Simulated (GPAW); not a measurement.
Crystal: Ir.

```xyz
1
Lattice="0.0000 1.9156 1.9156 1.9156 0.0000 1.9156 1.9156 1.9156 0.0000" Properties=species:S:1:pos:R:3 pbc="T T T"
Ir    0.0000    0.0000    0.0000
```

| Quantity | Value |
| --- | --- |
| Program | GPAW 26.7.0 |
| Task | relaxation of cell and atoms |
| Functional | revPBE |
| Potentials or basis | the program's PAW data sets (release 1.2.1) made for this functional |
| Cutoff | 600 eV |
| Basis | pw |
| k mesh | 12 × 12 × 12 |
| Occupations | fermi-dirac, width 0.05 eV |
| Spin | no spin polarisation |

At the start: pressure 13.4 GPa; volume 14.06 Å³/atom.

Problem. How do energy, volume and symmetry change on relaxing?

Solution. Over 12 steps the energy falls by 21.1 meV/atom and the volume is 14.57 Å³/atom (+3.7 %); space group Fm-3m (No. 225, to 0.05 Å).

The path:
```
step  energy change (eV)  largest force (eV/Å)  pressure (GPa)  volume (Å³)
   1              0.0000                0.0000           13.37        14.06
   2             -0.0211                0.0000            0.28        14.56
   3             -0.0031                0.0000          -10.86        15.10
   4             -0.0101                0.0000           -8.66        14.98
   5             -0.0184                0.0000           -4.48        14.78
   6             -0.0209                0.0000            1.07        14.53
   7             -0.0209                0.0000            1.01        14.53
   8             -0.0210                0.0000            0.88        14.54
   9             -0.0210                0.0000            0.71        14.54
  10             -0.0210                0.0000            0.50        14.55
  11             -0.0211                0.0000            0.26        14.56
  12             -0.0211                0.0000            0.00        14.57
```

Final structure:
```xyz
1
Lattice="0.0000 1.9387 1.9387 1.9387 0.0000 1.9387 1.9387 1.9387 0.0000" Properties=species:S:1:pos:R:3 pbc="T T T"
Ir    0.0000    0.0000    0.0000
```

Caveat: the real-space grid changes only in steps as the cell moves.

Run time: the revPBE cell relaxation behind this needed 81 s on one thread of Intel Xeon Platinum 8488C (Sapphire Rapids). The host was shared with other jobs, which can slow a run.
